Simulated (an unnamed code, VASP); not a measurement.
CoPtO2: VASP beside the unnamed code

```
O Co Pt
1.0
     2.81018    0.00000    0.00000
    -1.40509    2.43369    0.00000
     0.00000    0.00000   24.81154
O Co Pt
4 2 2
Direct
  0.00000 0.00000 0.30342
  0.66667 0.33333 0.37927
  0.66667 0.33333 0.53945
  0.33333 0.66667 0.61770
  0.33333 0.66667 0.33897
  0.00000 0.00000 0.57894
  0.66667 0.33333 0.45913
  0.33333 0.66667 0.70067
```

Alike in both runs: functional PBEsol; k mesh 12 × 12 × 1; occupations gaussian, width 0.1 eV; no spin polarisation.

The unnamed code relaxed the structure, and its values are those at the end. VASP's run is a single point on that final structure, the one shown.

|  | VASP | unnamed code |
| --- | --- | --- |
| version | VASP 6.6.1 | unnamed code |
| potentials or method | VASP PAW PBE potentials, release 64 (O, Co, Pt) | scalar-relativistic, plane waves, PAW |
| plane-wave cutoff (eV) | 520 | 420 |
| valence electrons in the cell | 62 | 94 |

```csv
,VASP,unnamed code,unnamed code less VASP
gap on the k mesh at the Fermi level (eV),none,none,-
rms of the force components (eV/Å),0.013,0.002,-0.0107
```

A gap of «none» marks a metal or a gap that the smearing closes. With one functional, cell and mesh, what is left measures potentials, basis and numerics. The two sets of potentials don't hold the same shells in valence. The unnamed code warned: «xc_potential_rough_in_thin_density».

Caveats: the PAW data sets were made with another functional, which shifts forces and pressure a little (VASP); the run has no spin polarisation; semilocal functionals often make such compounds metallic where correlation or magnetic order opens a gap, which also shifts bond lengths. Spin polarisation is off, so any magnetic state and its effect on volume and gap are missing. The runs have no spin-orbit coupling, so splittings on Pt are missing.

Time and hardware:

|  | VASP | unnamed code |
| --- | --- | --- |
| wall time | not given | 97 s |
| run on | 1 core | 1 thread |
| processor | Intel Xeon 6975P-C (Granite Rapids) | Intel Xeon at 2.7 GHz |
| launch command | `mpirun -np 1 vasp_std > vasp.out` | `dft run input.yaml --threads 1 --pin off --max-ram 2560MiB --backend cpu --events-out ev --progress --plain --runs-dir out` |

Each time is that of a single run on a shared host, so it is rough. The unnamed code's time covers its whole relaxation, of 4 steps. The unnamed code was a development build.
